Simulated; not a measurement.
# A film clamped to a substrate in CsCl

Computed with DFT r2SCAN, scalar-relativistic, plane waves, PAW. The runs took a 500 eV cutoff, a Γ-centred 6×6×6 mesh and Gaussian smearing (0.05 eV). Spin–orbit coupling is left out, which matters for the heavy elements here. No spin polarisation. Energies are free energies at this smearing, counted from the undisturbed cell; pressure is positive in compression.

The starting cell (as given, not relaxed at this level; it stands at 0.2 GPa):

```
CELL_PARAMETERS angstrom
4.12300 0.00000 0.00000
0.00000 4.12300 0.00000
0.00000 0.00000 4.12300
ATOMIC_POSITIONS crystal
Cs 0.00000 0.00000 0.00000
Cl 0.50000 0.50000 0.50000
```

The cell (2 atoms, V0 = 70.09 Å³) is strained by p along both x and y and by q along z, fractional coordinates fixed. τp = (1/V0) ∂E/∂p = (σxx + σyy)(1 + p)(1 + q) and τq = (1/V0) ∂E/∂q = σzz(1 + p)², with tension positive.

```
     p q  ΔE (meV/atom)  τp (GPa)  τq (GPa)
 0.000   0.000           0.00     -0.48     -0.24
-0.025   0.000           9.66     -3.14     -0.82
 0.025   0.000           3.58      1.71      0.17
 0.000  -0.025           4.05     -1.01     -1.26
 0.000   0.025           1.22     -0.03      0.67
```

Get the second derivatives of the energy density.

Central differences give A = ∂τp/∂p = 97 GPa (C11 + C22 + 2 C12), C = ∂τq/∂q = 39 GPa (C33) and the cross term B = ∂τq/∂p = 19.9 GPa (C13 + C23); ∂τp/∂q = 19.7 GPa must equal B, and any difference shows higher-order terms. The ions are clamped. In a cubic crystal C11 = C = 39, C12 = B/2 = 9.9 GPa and A should be 2(C11 + C12) = 97 GPa; the bulk modulus is (C11 + 2 C12)/3 = 19.5 GPa.

A film of this crystal grows with z along the normal on a substrate that imposes p. How does its thickness respond, and what does the misfit cost?

Count p and q from the stress-free cell. A free surface needs τq = 0, so q = −(B/C) p = -0.51 p. The energy density left is (A − B²/C) p²/2 = M p², with the biaxial modulus M = 43 GPa; a misfit of 1 % costs 0.95 meV/atom, against 1.06 meV/atom if the thickness were held.

At p = 0.050 the energies along q are 23.4 (q = -0.050), 18.1 (q = -0.025), 18.0 (q = 0.000), 22.6 (q = 0.025), 31.1 (q = 0.050) meV/atom.

Does the linear rule hold at this misfit?

A parabola through the lowest point and its neighbours has its minimum at q = -0.012, 17.5 meV/atom. With the stress left in the starting cell, τp0 and τq0, linear elasticity gives q = −(τq0 + Bp)/C = -0.020 and E = V0(τp0 p + τq0 q + Ap²/2 + Bpq + Cq²/2)/N = 19.7 meV/atom. The energies differ by more than a tenth, so the quadratic law fails here: the gap holds the anharmonic part, with some error from the wide steps. Cubic terms also shift the vertex of so wide a parabola.

Time and hardware: 24 of the runs behind this (r2SCAN single point; inputs of 2 atoms) needed 3.4 to 8 s of wall time each (median 6.1 s), on one thread of Arm Neoverse V1. Launch command: `dft run input.yaml --threads 1 --pin off --max-ram 2560MiB --backend cpu --events-out ev --progress --plain --runs-dir out`. The hosts were shared with other jobs. The program was a development build.
